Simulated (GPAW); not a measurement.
Runs of GPAW 26.7.0 on PdRh. Symmetry: R-3m, No. 166, trigonal system. Conventional cell: a = 2.758 Å, b = 2.758 Å, c = 13.486 Å, α = 90.00°, β = 90.00°, γ = 120.00°. Pd (site symmetry -3m) is surrounded by 6 Rh at 2.75 Å and 6 Pd at 2.76 Å. Rh (site symmetry -3m) is surrounded by 6 Pd at 2.75 Å and 6 Rh at 2.76 Å. The cell comes from a database or a generator and needn't be the stable form of this composition.

```tsv
task	level	potentials or basis	k mesh	band path	band points	ranks	mesh quality	pressure (GPa)	V0 of scaled cells (Å³/atom)	B0 (GPa)
single point	PBEsol	PAW data sets generated in the run's folder for this functional, pw	11 × 11 × 11	-	-	-	not flagged	-10.6	-	-
band structure	LDA	the program's PAW data sets (release 1.2.1) made for this functional, pw	7 × 7 × 7	GLB1,BZGX,QFP1Z,LP	80	-	coarse	(a)	-	-
band structure	PBEsol	PAW data sets generated in the run's folder for this functional, pw	7 × 7 × 7	GLB1,BZGX,QFP1Z,LP	80	-	coarse	-10.9	-	-
equation of state	PBEsol	PAW data sets generated in the run's folder for this functional, pw	11 × 11 × 11	-	-	4	not flagged	-	14.10	245
equation of state	PBEsol	PAW data sets generated in the run's folder for this functional, pw	7 × 7 × 7	-	-	-	coarse	-	(b)	243
```

Alike in all rows: no spin polarisation; cell as given; cutoff (eV) 600; smearing fermi-dirac 0.05 eV.

Question: Estimate the missing entries.

Answer: (a) -16.8; (b) 14.07.

Caveats: some runs use coarse meshes; the cell was scaled at fixed shape and fractional positions, which overstates the stiffness of a crystal with free parameters, most of all of layers and chains (some runs).

Not every run made on this cell is shown here.

Wall-clock times with 2 atoms in the input: LDA band structure, 99 s on one thread; PBEsol band structure, 1.8 min on one thread; PBEsol single point, 3.1 min on one thread; PBEsol equation of state (2 runs), 6.5 to 7.2 min each on 1 to 4 threads or MPI ranks. They ran on Arm Neoverse V1 or Arm Neoverse V2. This isn't a like-for-like benchmark. The hosts were shared with other jobs.
